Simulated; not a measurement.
AlAs, DFT, PBEsol, all-electron PAW with datasets made for the crystal, scalar-relativistic, run on 1 thread of Arm Neoverse V1 on a shared host.

The cell is COD entry 1540257, as deposited and not checked against the literature; nothing was relaxed. The listed cell was then made from it by scaling, straining or moving an atom.

Command: `dft run input.yaml --threads 1 --pin off --max-ram 3072MiB --backend cpu --events-out ev --progress --plain --runs-dir out`

```yaml
crystal:
  lattice:
    - [0.0, 2.8304, 2.802096]
    - [2.8304, 0.0, 2.802096]
    - [2.8304, 2.8304, 0.0]
  atoms:
    - { symbol: Al, position: [0.0, 0.0, 0.0] }
    - { symbol: As, position: [0.75, 0.75, 0.75] }
kpoints:
  mp_grid: { grid: [10, 10, 10] }
scf:
  occupations: { method: fermi_dirac, width: 0.05 }
hamiltonian:
  xc: pbesol
  pseudopotentials: { kind: all_electron, datasets: crystal }
output:
  forces: true
  stress: true
  eigenvalues: true
  efg: { contact_densities: true }
```

How large is the problem that the program sets up?

102 irreducible k-points, 259 plane waves at Γ, 8 bands.

About how long does it take, and how much memory does it use?

10 s of wall time for 7 SCF iterations, with a peak of 0.46 GiB. Times on shared machines scatter by tens of per cent.

And the same cell and mesh by PAW (frozen-core files), asked for forces, stress, eigenvalues, efg, on the same hardware?

6.9 s, peak memory 0.39 GiB.
